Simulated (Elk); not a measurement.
**VFe: Fourier components of the all-electron density**

```
CELL_PARAMETERS angstrom
2.91000 0.00000 0.00000
0.00000 2.91000 0.00000
0.00000 0.00000 2.91000
ATOMIC_POSITIONS crystal
V 0.50000 0.50000 0.50000
Fe 0.00000 0.00000 0.00000
```

Atom numbers follow the list: V1, Fe2.

The geometry is COD entry 1522880, unchecked; take it as a test cell.

Runs of this kind can end on a higher state of the open shell or of the magnetic order, so this needn't be the ground state of the method.

The calculation used DFT, PBE, all-electron APW+lo, Dirac cores, scalar-relativistic bands in Elk 11.2.3 with local patches.

The runs use a Γ-centred 10×10×10 k mesh, Fermi–Dirac smearing of 0.0816 eV, R·Kmax = 8 on the mean sphere radius, lmax = 10, spin-polarised from start moments V1 up, Fe2 up, ending with a cell moment of 0.81 μB; no run of a second program bears this one out, and levels, gaps and moments can depend on Elk's basis and start.

|F| is in electrons for the cell listed above (2 atoms), for atoms at rest (no thermal factor, no anomalous dispersion); h k l refer to that cell's reciprocal vectors, one member of each set of equal d and |F|. The magnetic column is the Fourier component of the spin density alone, without orbital moment.

```csv
h k l,count,d (Å),sin θ/λ (1/Å),F modulus (e),magnetic F modulus (μB)
1 0 0,6,2.9100,0.172,3.25,1.195
0 1 -1,12,2.0577,0.243,33.90,0.654
1 1 -1,8,1.6801,0.298,2.69,0.666
2 0 0,6,1.4550,0.344,28.06,0.453
1 0 2,24,1.3014,0.384,?,?
1 1 2,24,1.1880,0.421,24.42,0.264
0 2 -2,12,1.0288,0.486,21.75,0.178
1 2 -2,24,0.9700,0.515,1.77,0.170
0 3 0,6,0.9700,0.515,1.71,0.264
3 0 -1,24,0.9202,0.543,19.69,0.184
3 1 1,24,0.8774,0.570,?,?
2 -2 2,8,0.8400,0.595,18.37,0.041
2 3 0,24,0.8071,0.620,1.31,0.088
1 -2 -3,48,0.7777,0.643,?,?
0 4 0,6,0.7275,0.687,16.16,0.139
2 -2 -3,24,0.7058,0.708,1.02,0.001
4 0 1,24,0.7058,0.708,0.96,0.093
4 1 -1,24,0.6859,0.729,15.50,0.077
3 3 0,12,0.6859,0.729,15.59,0.011
3 3 1,24,0.6676,0.749,0.90,0.005
```

(1) Fill in the row 3 1 1.

(2) Fill in the row 1 0 2.

(3) Fill in the row 1 -2 -3.

(4) What is F(000)?

Answers

(1) |F| = 1.50 e, magnetic 0.152 μB.

(2) |F| = 2.33 e, magnetic 0.447 μB.

(3) |F| = 17.19 e, magnetic 0.048 μB.

(4) The number of electrons in the cell, 49.

Run time: the Elk run behind this (2 atoms in its input) took 5.4 min (wall time) on one thread (processor not recorded).
